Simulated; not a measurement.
Ta7BiO19: which input changes reach the field gradients?

Cell: an entry of the Crystallography Open Database (COD), atoms as given.

Space group P-6c2 (No. 188); a = 6.2198, c = 20.0298 Å, γ = 120.00°.

| site | Wyckoff | site symmetry | x | y | z |
| --- | --- | --- | --- | --- | --- |
| Ta1 | 2c | 3.2 | 0.3333 | 0.6667 | 0.0000 |
| Ta3 | 12l | 1 | 0.0271 | 0.3345 | 0.1561 |
| Bi | 2a | 3.2 | 0.0000 | 0.0000 | 0.0000 |
| O17 | 12l | 1 | 0.4191 | 0.3337 | 0.1535 |
| O29 | 4h | 3.. | 0.3333 | 0.6667 | 0.1672 |
| O33 | 4g | 3.. | 0.0000 | 0.0000 | 0.1341 |
| O37 | 6k | m.. | 0.0412 | 0.2922 | 0.2500 |
| O43 | 12l | 1 | 0.0941 | 0.3818 | 0.0568 |

One atom of each set is listed.

Reference run. The numbers come from a DFT calculation (PBE, plane waves and PAW, scalar-relativistic, 420 eV cutoff, Γ-centred 4×4×1 k-points, Fermi–Dirac smearing 0.02 eV).

It gives V_zz (10²¹ V/m²) Ta3 30.7 (η 0.27), Bi 7.48 (η 0.00), O17 2.45 (η 0.64), among others. Each of these runs changes the input as listed (caps on SCF iterations aside):

A. total_charge: not typed → 1
B. scf.occupations: {method: fermi_dirac, width: 0.02} → {method: fermi_dirac, width: 2.0}

(1) Which of these changes matter for the gradients?

Results:

(1) 

```json
{"run": "A", "Ta3 V_zz (η)": "30.4 (0.26)", "Bi V_zz (η)": "7.09 (0.00)", "O17 V_zz (η)": "2.31 (0.60)", "largest change of a gradient tensor, all atoms": "1.01", "note": "converged; cell charge +1 on a uniform background; no gap left; odd number of electrons without spin polarisation"}
{"run": "B", "Ta3 V_zz (η)": "25.2 (0.16)", "Bi V_zz (η)": "-0.50 (0.00)", "O17 V_zz (η)": "-0.94 (0.64)", "largest change of a gradient tensor, all atoms": "7.98", "note": "converged; on O17 the largest value lies along another axis"}
```

Run B moves them most, on Bi (V_zz from 7.48 to -0.50). Run B holds a smearing of electronvolts, so its numbers aren't properties of the crystal.

On the reference run: At this cell the PBE pressure is 6 GPa, so with PBE the cell would grow if it were relaxed. The largest force is 0.3 eV/Å, so the atoms aren't at the calculated equilibrium and relaxing them would move these values. Spin–orbit coupling is left out, which by the program's warning shifts gradients at and beside heavy atoms such as Bi by some per cent, and by up to a factor of two. With these PAW files V_zz is typically within 2 to 3 % of all-electron values, but misses above 10 % occur on Ta.

Cost: 3 timed runs behind this (inputs of 54 atoms) took 3 to 9.1 min of wall time each, on one thread of Arm Neoverse V1. Launch command: `dft run input.yaml --threads 1 --pin off --max-ram 3072MiB --backend cpu --events-out ev --progress --plain --runs-dir out`. The hosts were shared with other jobs. The program was a development build.
